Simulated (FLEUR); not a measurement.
Something may be wrong with this FLEUR MaX-R8.1 (later development tree) calculation of CuPt.

File inp.xml:

```xml
<?xml version="1.0" encoding="UTF-8" standalone="no"?>
<fleurInput fleurInputVersion="0.39">
   <comment>
      CuPt                                                                                                
   </comment>
   <calculationSetup>
      <cutoffs Kmax="3.5" Gmax="17.5" GmaxXC="17.5" numbands="0"/>
      <scfLoop itmax="50" minDistance="0.00001" maxIterBroyd="15" imix="Anderson" alpha="0.05" precondParam="0.0" spinf="2.0" sdNocoIR="T"/>
      <coreElectrons ctail="T" frcor="F" kcrel="0" coretail_lmax="0"/>
      <xcFunctional name="pbe" relativisticCorrections="F"/>
      <magnetism jspins="1"/>
      <soc l_soc="F" theta="0.0" phi="0.0" spav="F"/>
      <expertModes spex="0" secvar="F"/>
      <geometryOptimization l_f="F" forcealpha="1.0" forcemix="BFGS" epsdisp="0.00001" epsforce="0.00001"/>
      <ldaU l_linMix="F" mixParam="0.05" spinf="1.0"/>
   </calculationSetup>
   <cell>
      <bzIntegration valenceElectrons="35.0" mode="hist" fermiSmearingEnergy="0.00183747">
         <kPointListSelection listName="default-1"/>
         <!-- k-points included here -->
         <xi:include xmlns:xi="http://www.w3.org/2001/XInclude" href="kpts.xml"> </xi:include>
      </bzIntegration>
      <!-- symmetry operations included here -->
      <xi:include xmlns:xi="http://www.w3.org/2001/XInclude" href="sym.xml"> </xi:include>
      <bulkLattice scale="1.0">
         <bravaisMatrix>
            <row-1>    2.5743681748062581     1.4863121587324863     8.0208574792918323</row-1>
            <row-2>   -2.5743681748062581     1.4863121587324863     8.0208574792918323</row-2>
            <row-3>    0.0000000000000000    -2.9726243174649727     8.0208574792918323</row-3>
         </bravaisMatrix>
      </bulkLattice>
   </cell>
   <atomSpecies>
      <species name="Platinum (Pt)" element="Pt" atomicNumber="78">
         <mtSphere radius="2.36" gridPoints="787" logIncrement="0.017"/>
         <atomicCutoffs lmax="8" lnonsphr="6"/>
         <electronConfig flipSpins="F">
            <coreConfig>(1s1/2) (2s1/2) (2p1/2) (2p3/2) (3s1/2) (3p1/2) (3p3/2) (4s1/2) (3d3/2) (3d5/2) (4p1/2) (4p3/2) (4d3/2) (4d5/2) (4f5/2) (4f7/2)</coreConfig>
            <valenceConfig>(5s1/2) (5p1/2) (5p3/2) (6s1/2) (5d3/2) (5d5/2)</valenceConfig>
            <stateOccupation state="(6s1/2)" spinUp="0.500000" spinDown="0.500000"/>
            <stateOccupation state="(5d3/2)" spinUp="1.800000" spinDown="1.800000"/>
            <stateOccupation state="(5d5/2)" spinUp="2.700000" spinDown="2.700000"/>
         </electronConfig>
         <energyParameters s="6" p="6" d="5" f="5"/>
         <lo type="SCLO" l="0" n="5" eDeriv="0"/>
         <lo type="SCLO" l="1" n="5" eDeriv="0"/>
         <lo type="SCLO" l="1" n="5" eDeriv="1"/>
         <lo type="SCLO" l="2" n="5" eDeriv="2"/>
         <lo type="SCLO" l="3" n="5" eDeriv="2"/>
      </species>
      <species name="Copper (Cu)" element="Cu" atomicNumber="29">
         <mtSphere radius="2.0" gridPoints="669" logIncrement="0.018"/>
         <atomicCutoffs lmax="7" lnonsphr="5"/>
         <electronConfig flipSpins="F">
            <coreConfig>(1s1/2) (2s1/2) (2p1/2) (2p3/2)</coreConfig>
            <valenceConfig>(3s1/2) (3p1/2) (3p3/2) (4s1/2) (3d3/2) (3d5/2)</valenceConfig>
            <stateOccupation state="(4s1/2)" spinUp="0.500000" spinDown="0.500000"/>
         </electronConfig>
         <energyParameters s="4" p="4" d="3" f="4"/>
         <lo type="SCLO" l="0" n="3" eDeriv="0"/>
         <lo type="SCLO" l="1" n="3" eDeriv="0"/>
         <lo type="SCLO" l="1" n="3" eDeriv="1"/>
         <lo type="SCLO" l="2" n="3" eDeriv="2"/>
         <lo type="SCLO" l="3" n="4" eDeriv="2"/>
      </species>
   </atomSpecies>
   <atomGroups>
      <atomGroup species="Platinum (Pt)">
         <relPos label="                   1">1.000/2.000 1.000/2.000 1.000/2.000</relPos>
         <force calculate="T" relaxXYZ="TTT"/>
      </atomGroup>
      <atomGroup species="Copper (Cu)">
         <relPos label="                   2">.0000000000 .0000000000 .0000000000</relPos>
         <force calculate="T" relaxXYZ="TTT"/>
      </atomGroup>
   </atomGroups>
   <output dos="F" band="F" slice="F">
      <checks vchk="F" cdinf="F"/>
      <bandDOS minEnergy="-.5*Htr" maxEnergy="0.5*Htr" sigma="0.015" storeEVData="T"/>
      <vacuumDOS vacdos="F" integ="F" star="F" nstars="0" locx1="0.0" locy1="0.0" locx2="0.0" locy2="0.0" nstm="0" tworkf="0.0"/>
      <unfoldingBand unfoldBand="F" supercellX="1" supercellY="1" supercellZ="1"/>
      <plotting iplot="0" polar="F">
         <plot TwoD="T" vec1="  1.0  0.0  0.0" vec2="  0.0  1.0  0.0" vec3="  0.0  0.0  1.0" zero="  0.0  0.0  0.0" file="plot"/>
      </plotting>
      <chargeDensitySlicing numkpt="0" minEigenval="0.0" maxEigenval="0.0" nnne="0" pallst="F"/>
      <specialOutput eonly="F"/>
      <moessbauerParams electricFieldGradient="T" isomerShift="T" coreHyperfine="T" valenceHyperfine="T"/>
      <magneticCircularDichroism mcd="F" energyLo="-10.0" energyUp="0.0"/>
   </output>
  <!-- We include the file relax.xml here to enable relaxations (see documentation) -->
  <xi:include xmlns:xi="http://www.w3.org/2001/XInclude" href="relax.xml"> <xi:fallback/> </xi:include>
</fleurInput>
```

crystal.txt

```
CuPt
&input cartesian=F /
1.3622969706  0.7865225227  4.2444549900
-1.3622969706  0.7865225227  4.2444549900
0.0000000000  -1.5730450454  4.2444549900
1.8897261246
1.0 1.0 1.0

2
78 0.5000000000  0.5000000000  0.5000000000
29 0.0000000000  0.0000000000  0.0000000000

&kpt div1=11 div2=11 div3=11 gamma=T /
```

Potentials or basis: all-electron, FLAPW.

The run is started by

```bash
$ inpgen -f crystal.txt -profile veryFastHighL
$ # inp.xml edited to the form shown
$ fleur_MPI
```

Output:

```text
Welcome to FLEUR        (www.flapw.de)
      MaX-Release 8.1          (www.max-centre.eu)

 ========== k-point set info ==========
 Selected k-point list: default-1
 k-point list type: mesh
 11 x 11 x 11
 Number of k points: 146

 ------------Calculation Setup---------------------------
 Number of MPI-tasks      :            1
 Number of PE/node        :            1
 Number of OMP-threads    :            1
 Most efficient MPI parallelization for:
           1           2          73         146
 Additional eigenvalue parallelization possible
 Number of basis functions:          209
 Approximate size of matrices (H+S) per k-point:         0.001 GB
 --------------------------------------------------------
************FLEUR-Warning*****************
Error message: Starting density not charge neutral
Error occurred in subroutine: stden.f90
Hint: Your electronic configuration might be broken
Error from PE:0/1
*****************************************
Warnings not ignored. To make the warning nonfatal create a file 'JUDFT_WARN_ONLY' in the working directory or start FLEUR with the -warn_only command line option.
--------------------------------------------------------------------------
MPI_ABORT was invoked on rank 0 in communicator MPI_COMM_WORLD
  Errorcode: 1

NOTE: invoking MPI_ABORT causes Open MPI to kill all MPI processes.
You may or may not see output from other processes, depending on
exactly when Open MPI kills them.
--------------------------------------------------------------------------
```

How did it end, and where is the flaw?

The input was rejected before any iteration. The input holds a flaw that was put in on purpose: valence electrons two too few.

A sound run on the same cell differs in these lines of the main input:
```diff
@@ -8 +8 @@
-      <scfLoop itmax="50" minDistance="0.00001" maxIterBroyd="15" imix="Anderson" alpha="0.05" precondParam="0.0" spinf="2.0" sdNocoIR="T"/>
+      <scfLoop itmax="60" minDistance="0.00001" maxIterBroyd="15" imix="Anderson" alpha="0.05" precondParam="0.0" spinf="2.0" sdNocoIR="T"/>
@@ -18 +18 @@
-      <bzIntegration valenceElectrons="35.0" mode="hist" fermiSmearingEnergy="0.00183747">
+      <bzIntegration valenceElectrons="37.0" mode="hist" fermiSmearingEnergy="0.00183747">
```
